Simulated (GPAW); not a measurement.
Crystal: TlBr.

```
Tl Br
1.0
     3.98000    0.00000    0.00000
     0.00000    3.98000    0.00000
     0.00000    0.00000    3.98000
Tl Br
1 1
Direct
  0.00000 0.00000 0.00000
  0.50000 0.50000 0.50000
```

Base run:

```yaml
Program: GPAW 26.7.0
Functional: PBE
Potentials_or_basis: GPAW PAW data sets (gpaw-data 1.2.1)
Cutoff: 450 eV
Basis: pw
k_mesh: 6 × 6 × 6
Occupations: fermi-dirac, width 0.05 eV
Spin: no spin polarisation
```

Its results: band gap on the k mesh 1.81 eV, direct; pressure 0.4 GPa.

Q: The run is repeated on the same cell with these changes: functional from PBE to LDA; potentials or basis from GPAW PAW data sets (gpaw-data 1.2.1) to the program's PAW data sets (release 1.2.1) made for this functional. What comes out?

A: Band gap on the k mesh 1.63 eV, direct; pressure -3.6 GPa.

Caveats: the cutoff is short for stress and forces, so pressures can be off by a GPa or more; spin-orbit coupling is left out, which as a rule narrows the gap of such compounds by several tenths of an eV.

A k mesh can miss the band edges.

Wall times with 2 atoms in the input: PBE single point, 6.3 s on one thread of Arm Neoverse V2; LDA single point, 7.4 s on one thread of Arm Neoverse V1. This isn't a like-for-like benchmark. The hosts were shared, so the times are rough.
